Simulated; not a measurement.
GdSi2Rh2:

```xyz
5
Lattice="-2.0271 2.0271 5.0064 2.0271 -2.0271 5.0064 2.0271 2.0271 -5.0064" Properties=species:S:1:pos:R:3 pbc="T T T"
Gd    0.0000    0.0000    0.0000
Rh    2.0271    0.0000    2.5032
Rh    0.0000    2.0271    2.5032
Si    0.0000    0.0000    3.7735
Si    0.0000    0.0000    6.2393
```

The cell is a database's computed one.

| Item | Value |
| --- | --- |
| Program | unnamed code |
| Task | relaxation of cell and atoms |
| Functional | PBEsol |
| Dispersion | D4 |
| Potentials or basis | built-in PAW |
| Cutoff | 420 eV (not typed: the program's choice for these potentials) |
| k mesh | 9 × 9 × 9 |
| Occupations | fermi-dirac, width 0.05 eV |
| Spin | collinear spin, ferromagnetic start |
| Starting moments | [7.0, 0.6, 0.6, 0.0, 0.0] μB |

At the start: volume 16.46 Å³/atom.

Problem. Where does the relaxation end?

Solution. It ends after 5 steps and the volume is 15.83 Å³/atom (-3.8 %); space group I4/mmm (No. 139, to 0.05 Å); moment 7.12 μB per cell.

Step by step:
```csv
step,energy change (eV),largest force (eV/Å),volume (Å³)
1,0.0000,0.0450,82.29
2,-0.0539,0.0627,78.15
3,-0.0643,0.0210,79.22
4,-0.0644,0.0069,79.14
5,-0.0632,0.0073,79.14
```

Final structure:
```
Gd Rh Si
1.0
    -1.99952    1.99952    4.94891
     1.99952   -1.99952    4.94891
     1.99952    1.99952   -4.94891
Gd Rh Si
1 2 2
Direct
  0.00000 0.00000 0.00000
  0.25000 0.75000 0.50000
  0.75000 0.25000 0.50000
  0.37810 0.37810 0.00000
  0.62190 0.62190 0.00000
```

Caveat: the plane-wave basis is chosen anew once the cell has moved, so the energies of steps on either side of that aren't comparable; without U or exact exchange the f levels are misplaced, which can close gaps and shift moments and volumes; the PAW data sets come from PBE, with cores solved anew for the run's functional, which leaves a small shift of forces and pressure.

Timing: the PBEsol+D4 cell relaxation behind this (5 atoms in its input) took 27 s (wall time) on 2 threads of AMD EPYC 9R45 (Zen 5), with a peak memory of 0.71 GiB. The command was `dft run input.yaml --threads 2 --pin off --max-ram 5632MiB --backend cpu --events-out ev --progress --plain --runs-dir out`. The host was shared, so the time is rough. The program was a development build.
